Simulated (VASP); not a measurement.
Wanted: the native input for a VASP 6.6.1 run.

```yaml
Task: dielectric tensor
Functional: PBEsol
Potentials_or_basis: VASP PAW PBE potentials, release 64 (Si, N, O)
Cutoff: 450 eV
k_mesh: 7 × 7 × 7
Occupations: gaussian, width 0.02 eV
Spin: no spin polarisation
Further_INCAR_settings: ALGO = Normal; EDIFF = 1e-08; IBRION = 8
```

The structure of Si2N2O lies in POSCAR:

```
Si2N2O                                  
1.0
    4.4645706415     -2.7598565097      0.0000000000
    4.4645706415      2.7598565097      0.0000000000
    0.0000000000      0.0000000000      4.8669828722
  Si              N               O             
     4     4     2
Direct
     0.0260604783167670    0.3275072258990752    0.2710152116966925
     0.9739395216832329    0.6724927741009249    0.7710152116966926
     0.3275072258990752    0.0260604783167670    0.7710152116966926
     0.6724927741009249    0.9739395216832329    0.2710152116966925
     0.0946769391263338    0.3424890553361676    0.6159670330452961
     0.9053230608736662    0.6575109446638324    0.1159670330452960
     0.3424890553361676    0.0946769391263338    0.1159670330452960
     0.6575109446638324    0.9053230608736662    0.6159670330452961
     0.7891731649789019    0.2108268350210982    0.2187565205160339
     0.2108268350210982    0.7891731649789019    0.7187565205160340
```

The cell comes from a database or a generator and needn't be the stable form of this composition.

One way to write it, as run:

INCAR

```
SYSTEM = Si2N2O
PREC     = Accurate       ! precision mode
ENCUT    = 450            ! plane-wave cutoff, eV
EDIFF    = 1E-8           ! SCF threshold, eV
ISMEAR   = 0              ! smearing method
SIGMA    = 0.02           ! smearing width, eV
LREAL    = .False.        ! projectors in reciprocal space
LASPH    = .True.         ! aspherical terms in the spheres
NELM     = 120            ! most SCF steps
ALGO     = Normal         ! electronic algorithm
ISIF     = 2              ! what is computed and relaxed
LWAVE    = .False.        ! write WAVECAR
LCHARG   = .False.        ! write CHGCAR
GGA      = PS             ! functional
LEPSILON = .True.         ! dielectric tensor by DFPT
IBRION   = 8              ! ionic algorithm
KPAR     = 4
```

KPOINTS

```
regular mesh
0
Gamma
  7 7 7
  0 0 0
```

Potentials or basis: VASP PAW PBE potentials, release 64 (Si, N, O).

Command:

```console
$ cat potpaw_PBE.64/Si/POTCAR potpaw_PBE.64/N/POTCAR potpaw_PBE.64/O/POTCAR > POTCAR
$ mpirun -np 4 vasp_std > vasp.out
```

It gave:

```yaml
Band_gap_on_the_k_mesh: 4.94 eV, direct
Electronic_dielectric_tensor_diagonal: 3.17, 3.43, 3.58
Born_charges_mean_of_the_diagonal: Si +3.31; N -2.32; O -1.98 e
Highest_phonon_frequency_at_Γ_LO-TO_splitting_left_out: 1060 cm⁻¹
```

Caveat: an odd mesh through Γ misses points on the zone boundary, where band edges often lie.

It took 24 min on 4 MPI ranks on Intel(R) Xeon(R) Platinum 8488C (Sapphire Rapids), on a shared host, peak memory 1.1 GiB a rank.
